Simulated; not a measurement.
# Mn3Al: tests of the settings

An exercise on one series of results from a longer session: the logs are not shown, and one member is left open.

Method: DFT r2SCAN, scalar-relativistic, plane waves, PAW for the base; runs at other levels say so in their headings and inputs.

### The starting structure

It takes space group Fm-3m (No. 225, cubic). Conventional cell: a = 5.716 Å, b = 5.716 Å, c = 5.716 Å, α = 90.00°, β = 90.00°, γ = 90.00°. Mn (site symmetry -43m) has 4 Al at 2.48 Å and 4 Mn at 2.48 Å as nearest neighbours. Mn (site symmetry m-3m) has 8 Mn at 2.48 Å as nearest neighbours. Al (site symmetry m-3m) is surrounded by 8 Mn at 2.48 Å.

As a file:

```cif
data_structure
_symmetry_space_group_name_H-M 'P 1'
_symmetry_Int_Tables_number 1
_cell_length_a 4.0419
_cell_length_b 4.0419
_cell_length_c 4.0419
_cell_angle_alpha 60.000
_cell_angle_beta 60.000
_cell_angle_gamma 60.000
_cell_volume 46.69
loop_
_atom_site_label
_atom_site_type_symbol
_atom_site_fract_x
_atom_site_fract_y
_atom_site_fract_z
_atom_site_occupancy
Mn1 Mn 0.75000 0.75000 0.75000 1
Mn2 Mn 0.25000 0.25000 0.25000 1
Mn3 Mn 0.00000 0.00000 0.00000 1
Al1 Al 0.50000 0.50000 0.50000 1
```

Source of the structure: the Materials Project (structure only). It is taken as it stands there.

The first run:

input.yaml

```yaml
crystal:
  lattice:
    - [0.0, 2.858028, 2.858028]
    - [2.858028, 0.0, 2.858028]
    - [2.858028, 2.858028, 0.0]
  atoms:
    - { symbol: Mn, position: [0.75, 0.75, 0.75], spin: 4.0 }
    - { symbol: Mn, position: [0.25, 0.25, 0.25], spin: 4.0 }
    - { symbol: Mn, position: [0.0, 0.0, 0.0], spin: 4.0 }
    - { symbol: Al, position: [0.5, 0.5, 0.5] }
basis:
  ecutwfc: 500
kpoints:
  mp_grid: { grid: [6, 6, 6] }
hamiltonian:
  xc: r2scan
scf:
  occupations: { method: gaussian, width: 0.1 }
output:
  forces: true
  stress: true
  eigenvalues: true
  populations: true
magnetization:
  spin_polarized: true
```

Launch:

```bash
> dft run input.yaml --threads 1 --pin off --max-ram 2560MiB --backend cpu --events-out ev --progress --plain --runs-dir out
```

Steps of the session up to this table: A first look at the start; The base run; Relaxation, functional: LDA; Relaxing with functional PBEsol; Relaxing with functional PBE; Relaxation, functional: r2SCAN.

One table of the session follows, with a row left open; its other results are not shown here.

It belongs to the step «What the functional of a full relaxation changes». 

```
functional  a (Å)  volume (Å³/atom)
       LDA  5.568             10.79
    PBEsol      ?                 ?
       PBE  5.711             11.64
    r2SCAN  5.948             13.15
```

**Question.** Estimate the row for PBEsol.

**Answer.** a (Å): 5.619; volume (Å³/atom): 11.09. In the column «a (Å)» it lies between LDA (5.568) and PBE (5.711).

Caveats from the session: The magnetic state reached may not be the lowest one. Warnings in the runs' records: stability check not made, seeded moment not kept.

Wall times with 4 atoms in the input, where recorded: PBE cell relaxation, 35 s; PBEsol cell relaxation, 51 s; r2SCAN single point (2 runs), 27 to 93 s each; LDA cell relaxation, 72 s; r2SCAN cell relaxation, 2.1 min. They ran on one thread of Intel Xeon 6975P-C (Granite Rapids). This isn't a like-for-like benchmark. The hosts were shared, so the times are rough. The program was a development build.
